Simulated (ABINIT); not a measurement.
The system is Cu3Pd.

```xyz
4
Lattice="3.6970 0.0000 0.0000 0.0000 3.6970 0.0000 0.0000 0.0000 3.6590" Properties=species:S:1:pos:R:3 pbc="T T T"
Pd    0.0000    0.0000    0.0000
Cu    1.8485    1.8485    0.0000
Cu    1.8485    0.0000    1.8295
Cu    0.0000    1.8485    1.8295
```

```yaml
Program: ABINIT 10.8.3 (patched build)
Task: relaxation of cell and atoms
Functional: LDA
Potentials_or_basis: JTH PAW LDA v2.0
Cutoff: 707 eV
k_mesh: 5 × 5 × 5
Occupations: fermi-dirac, width 0.05 eV
Spin: no spin polarisation
```

At the start: pressure -9.9 GPa; volume 12.50 Å³/atom.

Question: Where does the relaxation end?

Answer: Over 9 steps the energy falls by 22.8 meV/atom and the volume is 11.80 Å³/atom (-5.6 %); space group P4/mmm (No. 123, to 0.05 Å).

The path:
```csv
step,energy change (eV),largest force (eV/Å),pressure (GPa),volume (Å³)
1,0.0000,0.0000,-9.87,50.01
2,-0.0698,0.0000,-4.99,48.52
3,-0.0908,0.0000,0.37,47.11
4,-0.0909,0.0000,-0.01,47.20
5,-0.0910,0.0000,-0.03,47.20
6,-0.0910,0.0000,-0.36,47.28
7,-0.0912,0.0000,-0.08,47.21
8,-0.0913,0.0000,-0.05,47.21
9,-0.0913,0.0000,-0.01,47.20
```

Final structure:
```yaml
crystal:
  lattice:
    - [3.63809, 0.00000, 0.00000]
    - [0.00000, 3.63809, 0.00000]
    - [0.00000, 0.00000, 3.56595]
  atoms:
    - { symbol: Pd, position: [0.00000, 0.00000, 0.00000] }
    - { symbol: Cu, position: [0.50000, 0.50000, 0.00000] }
    - { symbol: Cu, position: [0.50000, 0.00000, 0.50000] }
    - { symbol: Cu, position: [0.00000, 0.50000, 0.50000] }
```

Time and hardware: the LDA cell relaxation behind this (4 atoms in its input) took 5.9 min of wall time on 4 MPI ranks of Intel Xeon Platinum 8488C (Sapphire Rapids). Launch command: `mpirun --bind-to none -np 4 abinit run.abi > log 2>&1`. The host was shared, so the time is rough.
